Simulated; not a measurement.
A sound run on MnAu (P4/mmm), parallel moments (DFT, PBE, PAW with the program's default frozen-core files, scalar-relativistic):

```yaml
crystal:
  lattice:
    - [0.0, 3.188725, 3.309863]
    - [3.188725, 0.0, 0.0]
    - [0.0, 3.188725, -3.309863]
  atoms:
    - { symbol: Mn, position: [0.5, 0.5, 0.0], spin: 4.0 }
    - { symbol: Mn, position: [0.0, 0.5, 0.5], spin: 4.0 }
    - { symbol: Au, position: [0.0, 0.0, 0.0] }
    - { symbol: Au, position: [0.5, 0.0, 0.5] }
magnetization:
  spin_polarized: true
kpoints:
  mp_grid: { grid: [7, 9, 7] }
scf:
  occupations: { method: fermi_dirac, width: 0.03 }
  lower_state_search: "off"
hamiltonian:
  xc: pbe
  pseudopotentials: { kind: paw }
output:
  forces: true
  stress: true
  eigenvalues: true
  populations: true
```

It converged in 13 iterations. Site moments (μB): Mn1 3.96, Mn2 3.96, Au3 0.09, Au4 0.09. Cell moment 8.29 μB. Pressure -1.49 GPa.

The input is then changed, output keys apart:

```diff
+  n_extra_bands: 8
+  mixing: { preconditioner: kerker_dos }
```

Problem. How does the run end?

Solution. The calculation finished and met its thresholds. Free energy -34096.3158 eV against -34096.3158 eV, cell moment 8.29 μB, pressure -1.49 GPa. The change did no harm here: the energy is that of the sound run to 1 meV per atom.
```
Warning: the band count 42 (scf.n_extra_bands) hosts the net moment |M| = 8.0000 μB (N_el = 68) but caps the reachable moment at 2·n_bands − N_el = 16.0000 μB, below the 46 bands that the automatic rule leaves for it — a moment growing past the seed, or the majority channel's smearing tail, pins there with fewer empty majority states than that count leaves; raise or omit scf.n_extra_bands unless the cap is intended
scf.n_extra_bands = 8 over 34 filled bands (N_el = 68.0): the run solves 42 bands
Engine: dft
Pseudopotentials: kind: paw
Pseudopotential: Mn, paw, valence charge 15, recommended cutoff 420 eV (normal), Mn.paw
Pseudopotential: Au, paw, valence charge 19, recommended cutoff 420 eV (normal), Au.paw
Functional definition: PBE
  parameter kappa = 0.804
  parameter beta = 0.06672455060314922
  exchange = pbe_x(kappa = kappa, mu = beta*pi^2/3)
  correlation = pbe_c(beta = beta)
Crystal: 4 atoms, lattice volume = 67.309 Å³
Basis set: ecut = 420 eV, 1335 PW (Γ), exchange–correlation on 64×48×64 points (8 copies of the dense FFT grid, shifted against one another)
Bands: 42, of which v1, the nominal top of the filled ones, is band 34 counted from 1 (33 counted from 0)
[...]
        0.000000       0.000000      -1.961130
  P = ⅓ Tr σ = -1.4942 GPa (-14.942 kbar)
--- Band table (eV; the first three rows and the last of 160) ---
  k-point 0 ↑: bands = ["-88.9210", "-88.9199", "-64.4396", "-64.4370", "-40.3631", "-40.3610", "-40.3429", "-40.3318", "-40.3309", "-40.3273", "-33.1956", "-33.1923", "-33.1822", "-33.1688", "-33.1612", "-33.1589", "7.9098", "10.4383", "10.7461", "10.8629", "10.8636", "11.9093", "11.9510", "12.6802", "12.6810", "12.8609", "13.8675", "14.2312", "14.5077", "14.6155", "14.6712", "15.0200", "15.4348" …
  k-point 1 ↑: bands = ["-88.9210", "-88.9199", "-64.4395", "-64.4372", "-40.3614", "-40.3600", "-40.3437", "-40.3324", "-40.3316", "-40.3275", "-33.1952", "-33.1913", "-33.1830", "-33.1702", "-33.1612", "-33.1591", "8.0820", "10.5159", "10.7669", "10.9283", "10.9496", "11.9636", "12.0339", "12.6574", "12.6809", "12.8795", "13.5724", "14.0268", "14.4772", "14.5626", "14.6584", "14.8503", "15.2676" …
  k-point 2 ↑: bands = ["-88.9208", "-88.9201", "-64.4392", "-64.4375", "-40.3574", "-40.3567", "-40.3460", "-40.3368", "-40.3309", "-40.3281", "-33.1937", "-33.1883", "-33.1853", "-33.1738", "-33.1610", "-33.1595", "8.5785", "10.5018", "10.9571", "11.1005", "11.2064", "12.0788", "12.3055", "12.5719", "12.5923", "12.8931", "12.9820", "13.3233", "14.4026", "14.4567", "14.5170", "14.6449", "14.7401" …
  k-point 79 ↓: bands = ["-88.8337", "-88.8333", "-60.1612", "-60.1603", "-40.2614", "-40.2607", "-40.2601", "-40.2558", "-40.2340", "-40.2252", "-28.9995", "-28.9957", "-28.9945", "-28.9945", "-28.9754", "-28.9687", "10.8679", "10.9034", "11.1300", "11.3828", "12.1688", "12.1885", "12.4114", "12.4846", "13.7243", "14.0304", "14.8774", "15.5276", "16.4662", "16.5767", "16.6895", "16.8642", "18.097 …
--- Löwdin populations: 4 sites ---
  site symbol       q [e]    m [muB]
     0     Mn     14.5709     4.1383
     1     Mn     14.5709     4.1383
     2     Au     18.9514     0.0710
     3     Au     18.9514     0.0710
  spilling = 0.014049 (of n_electrons = 68.000000)
```

Time and hardware: two timed runs behind this (inputs of 4 atoms) took 21 s of wall time each, on 2 threads of Arm Neoverse V1. Launch command: `dft run input.yaml --threads 2 --pin off --max-ram 6144MiB --backend cpu --events-out ev --progress --plain --runs-dir out`. The machines were shared, so the times are rough. The program was a development build.
